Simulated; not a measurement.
Runs of the program on ZnCdSe2. The structure is tetragonal, space group P-4m2 (No. 115). The conventional cell has a = 4.150 Å, b = 4.150 Å, c = 5.962 Å, α = 90.00°, β = 90.00°, γ = 90.00°. Cd (site symmetry -4m2) has 4 Se at 2.64 Å as nearest neighbours. Se (site symmetry 2mm) is surrounded by 2 Zn at 2.47 Å and 2 Cd at 2.64 Å. Around Zn (site symmetry -4m2) lie 4 Se at 2.47 Å. The cell comes from a database or a generator and needn't be the stable form of this composition.

```csv
share of exact exchange,gap on the mesh (eV),pressure (GPa),largest force (eV/Å)
0.2,1.60,0.8,0.08
0.1,1.18,(c),0.06
0.05,(a),1.5,0.04
0.15,1.39,1.0,(b)
```

Alike in all rows: task single point; level HSE06 form with a typed share of exact exchange; potentials or basis built-in PAW; no spin polarisation; cell as given; k mesh 4 × 4 × 3; cutoff (eV) 420; smearing fermi-dirac 0.05 eV.

Task: Estimate the missing entries.

Result: (a) 0.98; (b) 0.07; (c) 1.3.

Caveats: odd divisions of the mesh miss points on the zone boundary, where band edges often lie, so the gap on the mesh can be too wide; the PAW data sets come from PBE, with cores solved anew for the run's functional, which leaves a small shift of forces and pressure; the thresholds are loose for stress.

A k mesh can miss the band edges, and the runs leave out spin-orbit coupling on Cd, Se.

Cost: 4 timed runs behind this (inputs of 4 atoms) took 52 to 86 s of wall time each, on 2 threads of Intel Xeon at 2.7 GHz. Launch command: `dft run input.yaml --threads 2 --pin off --max-ram 5632MiB --backend cpu --events-out ev --progress --plain --runs-dir out`. The hosts were shared, and the program was a development build.
